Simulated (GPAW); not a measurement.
# TaTi3 (Pm-3m) in GPAW: notebook

Aim: see how the results for TaTi3 move with the level of theory and the settings. Levels: PBEsol, LDA. Tasks: band structure, equation of state.

Everything below comes from runs of GPAW 26.7.0. Logs are shortened: lines on timing, memory, paths and dates and some standing lists are left out, and cuts for length are marked. The log counts tension as positive stress, the text compression.

**1. The crystal as given**

The structure is cubic, space group Pm-3m (No. 221). The conventional cell has a = 4.133 Å, b = 4.133 Å, c = 4.133 Å, α = 90.00°, β = 90.00°, γ = 90.00°. Ta (site symmetry m-3m) has 12 Ti at 2.92 Å as nearest neighbours. Ti (site symmetry 4/mmm) has 4 Ta at 2.92 Å and 8 Ti at 2.92 Å as nearest neighbours.

The cell comes from a database or a generator and needn't be the stable form of this composition.

**2. Band structure, PBEsol**

run.py

```python
from ase import Atoms
from ase.dft.bandgap import bandgap
from ase.io import write
from ase.units import GPa
from gpaw import GPAW, PW, setup_paths

setup_paths.insert(0, '.')

atoms = Atoms(['Ta', 'Ti', 'Ti', 'Ti'],
              cell=[[4.133054, 0.0, 0.0],
                    [0.0, 4.133054, 0.0],
                    [0.0, 0.0, 4.133054]],
              scaled_positions=[[0.0, 0.0, 0.0],
                                [0.5, 0.5, 0.0],
                                [0.5, 0.0, 0.5],
                                [0.0, 0.5, 0.5]],
              pbc=True)

calc = GPAW(mode=PW(600),
            xc='PBEsol',
            kpts={'size': (7, 7, 7), 'gamma': True},
            occupations={'name': 'fermi-dirac', 'width': 0.05},
            nbands=45,
            convergence={'density': 1e-05, 'energy': 1e-05},
            maxiter=150,
            txt='gpaw.txt')
atoms.calc = calc
energy = atoms.get_potential_energy()
forces = atoms.get_forces()
stress = atoms.get_stress()
calc.write('gs.gpw')
write('result.traj', atoms)
print(f'Energy: {energy:.6f} eV')
print('Forces (eV/A):')
print(forces.round(4))
print('Stress (GPa):', (stress / GPa).round(3))
print('Fermi level:', round(calc.get_fermi_level(), 4), 'eV')
print(f'Gap: {bandgap(calc)[0]:.4f} eV, direct: {bandgap(calc, direct=True)[0]:.4f} eV')

path = atoms.cell.bandpath('GXMGRX,MR', npoints=80, eps=1e-4)
bs_calc = calc.fixed_density(kpts=path, symmetry='off', nbands=65,
                             convergence={'bands': 'CBM+6.0', 'eigenstates': 1e-6}, txt='bands.txt')
bs = bs_calc.band_structure()
bs.write('bs.json')
print(f'Gap on the path: {bandgap(bs_calc)[0]:.4f} eV')
```

Potentials or basis: PAW data sets generated in the run's folder for this functional, pw.

Launch:

```
gpaw-setup -f PBEsol Ta Ti
OMP_NUM_THREADS=1 python run.py
```

gpaw.txt:

```text
__  _  _
 | _ |_)|_||  |
 |__||  | ||/\| - 26.7.0

Input parameters:
  mode=PW(ecut=600.0),
  convergence={'density': 1e-05, 'energy': 1e-05},
  kpts=MonkhorstPack(size=(7, 7, 7), gamma=True),
  maxiter=150,
  nbands=45,
  occupations=Occupations(name='fermi-dirac', width=0.05),
  xc=XC(name='PBEsol')

Diagonalizing LCAO Hamiltonian
Converting LCAO to pw mode
    .---------.
   /|         |
  / |         |
 *  |         |
 | Ti         |
 |  .---------.
 | /  Tii    /
 |/         /
 Ta--------*

Atoms  # Å, Bohr magnetons
|   | symbol |        x |        y |        z |    initial magnetic moments |
|---|--------|----------|----------|----------|-----------------------------|
| 0 |     Ta | 0.000000 | 0.000000 | 0.000000 | ( 0.0000,  0.0000,  0.0000) |
| 1 |     Ti | 2.066527 | 2.066527 | 0.000000 | ( 0.0000,  0.0000,  0.0000) |
| 2 |     Ti | 2.066527 | 0.000000 | 2.066527 | ( 0.0000,  0.0000,  0.0000) |
| 3 |     Ti | 0.000000 | 2.066527 | 2.066527 | ( 0.0000,  0.0000,  0.0000) |

Unit cell  # Å
| periodic |        x |        y |        z |  lengths |    angles |
|----------|----------|----------|----------|----------|-----------|
|      yes | 4.133054 | 0.000000 | 0.000000 | 4.133054 | 90.000000 |
|      yes | 0.000000 | 4.133054 | 0.000000 | 4.133054 | 90.000000 |
|      yes | 0.000000 | 0.000000 | 4.133054 | 4.133054 | 90.000000 |

Number of symmetries: 48
Symmetry operations  # r_c * U_cc + t_c -> r_c
|    | kind |            matrix            |
|----|------|------------------------------|
|  0 |  E   |  1, 0, 0,  0, 1, 0,  0, 0, 1 |
|  1 |  σ   |  1, 0, 0,  0, 1, 0,  0, 0,-1 |
|  2 |  σ   |  1, 0, 0,  0, 0, 1,  0, 1, 0 |
|  3 |  C4  |  1, 0, 0,  0, 0, 1,  0,-1, 0 |
|  4 |  C4  |  1, 0, 0,  0, 0,-1,  0, 1, 0 |
|  5 |  σ   |  1, 0, 0,  0, 0,-1,  0,-1, 0 |
|  6 |  σ   |  1, 0, 0,  0,-1, 0,  0, 0, 1 |
|  7 |  C2  |  1, 0, 0,  0,-1, 0,  0, 0,-1 |
|  8 |  σ   |  0, 1, 0,  1, 0, 0,  0, 0, 1 |
|  9 |  C2  |  0, 1, 0,  1, 0, 0,  0, 0,-1 |
| 10 |  C3  |  0, 1, 0,  0, 0, 1,  1, 0, 0 |
| 11 |  S6  |  0, 1, 0,  0, 0, 1, -1, 0, 0 |
| 12 |  S6  |  0, 1, 0,  0, 0,-1,  1, 0, 0 |
| 13 |  C3  |  0, 1, 0,  0, 0,-1, -1, 0, 0 |
| 14 |  C4  |  0, 1, 0, -1, 0, 0,  0, 0, 1 |
| 15 |  S4  |  0, 1, 0, -1, 0, 0,  0, 0,-1 |
| 16 |  C3  |  0, 0, 1,  1, 0, 0,  0, 1, 0 |
| 17 |  S6  |  0, 0, 1,  1, 0, 0,  0,-1, 0 |
| 18 |  σ   |  0, 0, 1,  0, 1, 0,  1, 0, 0 |
| 19 |  C4  |  0, 0, 1,  0, 1, 0, -1, 0, 0 |
| 20 |  C2  |  0, 0, 1,  0,-1, 0,  1, 0, 0 |
| 21 |  S4  |  0, 0, 1,  0,-1, 0, -1, 0, 0 |
| 22 |  S6  |  0, 0, 1, -1, 0, 0,  0, 1, 0 |
| 23 |  C3  |  0, 0, 1, -1, 0, 0,  0,-1, 0 |
| 24 |  S6  |  0, 0,-1,  1, 0, 0,  0, 1, 0 |
| 25 |  C3  |  0, 0,-1,  1, 0, 0,  0,-1, 0 |
| 26 |  C4  |  0, 0,-1,  0, 1, 0,  1, 0, 0 |
| 27 |  σ   |  0, 0,-1,  0, 1, 0, -1, 0, 0 |
| 28 |  S4  |  0, 0,-1,  0,-1, 0,  1, 0, 0 |
| 29 |  C2  |  0, 0,-1,  0,-1, 0, -1, 0, 0 |
| 30 |  C3  |  0, 0,-1, -1, 0, 0,  0, 1, 0 |
| 31 |  S6  |  0, 0,-1, -1, 0, 0,  0,-1, 0 |
| 32 |  C4  |  0,-1, 0,  1, 0, 0,  0, 0, 1 |
| 33 |  S4  |  0,-1, 0,  1, 0, 0,  0, 0,-1 |
| 34 |  S6  |  0,-1, 0,  0, 0, 1,  1, 0, 0 |
| 35 |  C3  |  0,-1, 0,  0, 0, 1, -1, 0, 0 |
| 36 |  C3  |  0,-1, 0,  0, 0,-1,  1, 0, 0 |
| 37 |  S6  |  0,-1, 0,  0, 0,-1, -1, 0, 0 |
| 38 |  σ   |  0,-1, 0, -1, 0, 0,  0, 0, 1 |
| 39 |  C2  |  0,-1, 0, -1, 0, 0,  0, 0,-1 |
| 40 |  σ   | -1, 0, 0,  0, 1, 0,  0, 0, 1 |
| 41 |  C2  | -1, 0, 0,  0, 1, 0,  0, 0,-1 |
| 42 |  C2  | -1, 0, 0,  0, 0, 1,  0, 1, 0 |
| 43 |  S4  | -1, 0, 0,  0, 0, 1,  0,-1, 0 |
| 44 |  S4  | -1, 0, 0,  0, 0,-1,  0, 1, 0 |
| 45 |  C2  | -1, 0, 0,  0, 0,-1,  0,-1, 0 |
| 46 |  C2  | -1, 0, 0,  0,-1, 0,  0, 0, 1 |
| 47 |  i   | -1, 0, 0,  0,-1, 0,  0, 0,-1 |

BZ-sampling:
  Number of BZ points: 343
  Number of IBZ points: 20

  Monkhorst-Pack size: [7, 7, 7]
  Monkhorst-Pack shift: [0, 0, 0]

K-points  # in reciprocal-cell coordinates
|     |                                coordinates |     weight |
|-----|--------------------------------------------|------------|
|   0 | (  0.00000000,   0.00000000,   0.00000000) | 0.00291545 |
|   1 | (  0.14285714,   0.00000000,   0.00000000) | 0.01749271 |
|   2 | (  0.14285714,   0.14285714,   0.00000000) | 0.03498542 |
|   3 | (  0.14285714,   0.14285714,   0.14285714) | 0.02332362 |
|   4 | (  0.28571429,   0.00000000,   0.00000000) | 0.01749271 |
|   5 | (  0.28571429,   0.14285714,   0.00000000) | 0.06997085 |
|   6 | (  0.28571429,   0.14285714,   0.14285714) | 0.06997085 |
|   7 | (  0.28571429,   0.28571429,   0.00000000) | 0.03498542 |
|   8 | (  0.28571429,   0.28571429,   0.14285714) | 0.06997085 |
|   9 | (  0.28571429,   0.28571429,   0.28571429) | 0.02332362 |
| ... |                                            |            |
|  19 | (  0.42857143,   0.42857143,   0.42857143) | 0.02332362 |

Plane wave coefficients: 2373
Cutoff: 600.0 eV

Spin-components: 1 (collinear spins)
Bands:           45
Projectors:      24
Spin-degeneracy: 2
Datatype:        complex128

Parallelization:
  kpt:    1
  domain: 1
  band:   1

Density:
  Valence electrons: 49.0
  Components: 1
  Grid points: [24 24 24]
  Charge: 0.0  # |e|

Potential:
  Grid points: [24 24 24]

species:
  Ta:
    name:    Tantalum
    Z:       73.0
    valence: 13
    core:    60
    charge:  0.0  # [|e|]
    compensation charges:
      type: gauss
      rc: 0.42  # [Å]
      lmax: 2
    cutoffs:
      filter: 2.36  # [Å]
      core: 3.45  # [Å]
    projectors
    | kind |    occ | energy [eV] | rcut [Å] |
    |------|--------|-------------|----------|
    |   5s |  2.000 |     -72.818 |    1.365 |
    |   6s |  2.000 |      -5.457 |    1.365 |
    |   5p |  6.000 |     -39.444 |    1.349 |
    |   6p |  0.000 |      -1.369 |    1.349 |
    |   5d |  3.000 |      -3.632 |    1.307 |
    |    d |        |      23.579 |    1.307 |

    Using partial waves for Ta as LCAO basis

  Ti:
    name:    Titanium
    Z:       22.0
    valence: 12
    core:    10
    charge:  0.0  # [|e|]
    compensation charges:
      type: gauss
      rc: 0.38  # [Å]
      lmax: 2
    cutoffs:
      filter: 2.23  # [Å]
      core: 1.02  # [Å]
    projectors
    | kind |    occ | energy [eV] | rcut [Å] |
    |------|--------|-------------|----------|
    |   3s |  2.000 |     -62.441 |    1.270 |
    |   4s |  2.000 |      -4.477 |    1.270 |
    |   3p |  6.000 |     -38.776 |    1.058 |
    |   4p |  0.000 |      -1.449 |    1.058 |
    |   3d |  2.000 |      -4.275 |    1.058 |
    |    d |        |      22.937 |    1.058 |

    Using partial waves for Ti as LCAO basis

Reference energy: -493639.383252  # eV

eigensolver:
  PPCG
  Converge bands: occupied
  niter=2

density mixing:
  MSR1-Mixer
  Pratt-step length: 0.05
  Maximum mixing coefficient: 0.75
  Old densities: 10
  SVD Regularization: 0.005
  Good broyden scale: 1.0
  Trust region scale: 1.0
  Backstep threshold: 4.0
  History deletion threshold: 6.0
  Fourier metric: weight=20.0, sigma=0.015

occupation numbers:
  Fermi-Dirac:
    width: 0.0500  # eV

poisson solver:
  ecut: 4800.0  # eV

xc functional:
  name: PBEsol with 2 nearest neighbor stencil

convergence criteria:
- Maximum integral of absolute [dens]ity change: 1e-05 electrons / valence electron
- Maximum [total energy] change in last 3 cyles: 1e-05 eV / valence electron
- Maximum integral of absolute [eigenst]ate change: 4e-08 eV^2 / valence electron
maximum number of iterations: 150

SCF iterations
|iter     | |      energy | eigst |  dens |
|---------|-|-------------|-------|-------|
|iter:   1| |  -32.613499 | -0.04 |       |
|iter:   2| |  -32.439076 | -2.28 | -1.24 |
|iter:   3| |  -31.844324 | -0.88 | -1.27 |
|iter:   4| |  -31.887779 | -1.84 | -1.65 |
|iter:   5| |  -31.682659 | -2.41 | -1.54 |
|iter:   6| |  -31.692544 | -3.25 | -2.14 |
|iter:   7| |  -31.692495 | -3.94 | -2.78 |
|iter:   8| |  -31.692495c| -5.37 | -3.39 |
|iter:   9| |  -31.692502c| -6.43 | -4.09 |
|iter:  10| |  -31.692502c| -7.98c| -4.86 |
|iter:  11| |  -31.692502c| -8.31c| -5.47c|

Converged in 11 steps
Energy contributions relative to reference atoms: (reference = -493639.383252)

Energy contributions:
  Kinetic:          16.375979
  Coulomb:         -17.589971
  Zero:             -0.189646
  External:          0.000000
  Xc:              -30.261486
  Entropy:          -0.054755
  Spinorbit:         0.000000
  ----------------------------
  Free energy:     -31.719879
  Extrapolated:    -31.692502

dipole moment: (-28.076139, -28.076139, -28.076139)  # |e|*Ang

Fermi level: 9.161
Eigenvalues  # (at kpt = [0.000, 0.000, 0.000])
| band index |      eig [eV] | occ [0-2] |
|------------|---------------|-----------|
|          0 |       -58.107 |     2.000 |
|        ... |               |           |
|         15 |       -23.375 |     2.000 |
|         16 |         2.493 |     2.000 |
|         17 |         5.912 |     2.000 |
|         18 |         5.912 |     2.000 |
|         19 |         6.476 |     2.000 |
|         20 |         7.018 |     2.000 |
[... 8 lines left out ...]
|         29 |        12.003 |     0.000 |
|         30 |        12.003 |     0.000 |
|        ... |               |           |
|         44 |        21.508 |     0.000 |

No gap
No difference between direct/indirect transitions

Forces  # eV/Ang
|       x |       y |       z |
|---------|---------|---------|
| 0.00000 | 0.00000 | 0.00000 |  # Ta   0
| 0.00000 | 0.00000 | 0.00000 |  # Ti   1
| 0.00000 | 0.00000 | 0.00000 |  # Ti   2
| 0.00000 | 0.00000 | 0.00000 |  # Ti   3

Stress tensor  # eV/Ang^3
|        x |        y |        z |
|----------|----------|----------|
| 0.031875 | 0.000000 | 0.000000 |
| 0.000000 | 0.031875 | 0.000000 |
| 0.000000 | 0.000000 | 0.031875 |

# Writing to gs.gpw (mode='')
```

It took 2.8 min on 1 thread of Arm Neoverse V1, shared host; peak memory 0.47 GiB.

Results:

* Free energy: -31.7199 eV
* Pressure: -5.1 GPa
* Band gap along the path: none (metal or under the smearing width)

Levels at the corners of the path, in eV from the Fermi level:
| point | band 22 | band 23 | band 24 | band 25 | band 26 | band 27 |
| --- | --- | --- | --- | --- | --- | --- |
| Γ | -2.14 | -2.14 | 0.78 | 0.78 | 0.78 | 2.56 |
| X | -0.81 | -0.81 | -0.62 | -0.37 | -0.37 | 1.04 |
| M | -0.77 | -0.56 | -0.40 | -0.28 | -0.22 | -0.09 |
| Γ | -2.14 | -2.14 | 0.78 | 0.78 | 0.78 | 2.56 |
| R | 0.50 | 0.53 | 0.66 | 0.66 | 0.66 | 0.69 |
| X | -0.81 | -0.81 | -0.62 | -0.37 | -0.37 | 1.04 |
| M | -0.77 | -0.56 | -0.40 | -0.28 | -0.22 | -0.09 |
| R | 0.50 | 0.53 | 0.66 | 0.66 | 0.66 | 0.69 |

Caveat: spin-orbit coupling is left out, which moves the levels of the heavy elements.

[end of part 1 of 2]
